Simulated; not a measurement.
The calculation used DFT PBE+D3(BJ), scalar-relativistic, plane waves, PAW. All cells share a 420 eV cutoff and Γ-centred k meshes spaced at most about 0.3 Å⁻¹ (about 0.25 or finer for metals, 2π included). No spin polarisation.

All energies are static (0 K, no zero-point motion).

Task: Order these relaxed structures of PbI2 by energy, lowest first, with the energy over the lowest of them.
A.

```
Pb I
1.0
     3.37246    0.00000    0.00000
     0.00000    3.37246    0.00000
     0.00000    0.00000   10.40037
Pb I
1 2
Direct
  0.00000 0.00000 0.00000
  0.00000 0.00000 0.30704
  0.00000 0.00000 0.69296
```

B.

```
Pb I
1.0
    -3.11588    3.11588    4.15071
     3.11588   -3.11588    4.15071
     3.11588    3.11588   -4.15071
Pb I
1 2
Direct
  0.00000 0.00000 0.00000
  0.50000 0.00000 0.50000
  0.00000 0.50000 0.50000
```

C.

```
Pb I
1.0
     2.27816    1.31530   14.01081
    -2.27816    1.31530   14.01081
     0.00000   -2.63059   14.01081
Pb I
2 4
Direct
  0.00000 0.00000 0.00000
  0.50000 0.50000 0.50000
  0.12168 0.12168 0.12168
  0.87832 0.87832 0.87832
  0.28833 0.28833 0.28833
  0.71167 0.71167 0.71167
```

Result: C (0 meV/atom), B (397 meV/atom), A (658 meV/atom). Forms: C R-3m; B I4/mmm; A P4/mmm. Counting I atoms around Pb (those within 1.25 times the shortest such distance or 1.15 times the sum of covalent radii): C has Pb 6; B has Pb 4; A has Pb 2. Origin: A and B, invented; C, reached from a cell as deposited in COD.

Spin–orbit coupling, which can matter for I and Pb, is left out. Cells relaxed within their symmetry can be saddle points. Some types were kept out of the candidates beforehand, so the set may lack a known form.
